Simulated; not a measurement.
Rough cost of magnetic runs on CuPd (Pm-3m), 1 thread of Arm Neoverse V2, on a shared host.

```xyz
2
Lattice="2.9880 0.0000 0.0000 0.0000 2.9880 0.0000 0.0000 0.0000 2.9880" Properties=species:S:1:pos:R:3 pbc="T T T"
Cu    0.0000    0.0000    0.0000
Pd    1.4940    1.4940    1.4940
```

```
                                   run  functional, mesh  k points solved  bands  iterations  wall time (s)  peak memory (GiB)
             PAW: no spin polarisation     PBE, 10×10×10               56     23           6            1.9                0.3
       LAPW: total moment held at 1 μB     PBE, 10×10×10               56     29          14             37                0.5
        PAW: total moment held at 1 μB     PBE, 10×10×10               56     23          11            4.7               0.32
       LAPW: total moment held at 2 μB     PBE, 10×10×10               56     30          14             37               0.53
      PAW: total moment held at 0.2 μB     PBE, 10×10×10               56     23          11            4.1               0.32
      PAW: total moment held at 0.4 μB     PBE, 10×10×10               56     23          13            4.3               0.32
PAW: free moments from the typed start     PBE, 10×10×10               56     24          16            6.5               0.32
     LAPW: total moment held at 2.8 μB     PBE, 10×10×10               56     30          11             31               0.53
        PAW: total moment held at 0 μB     PBE, 10×10×10               56     23           9            1.9               0.31
```
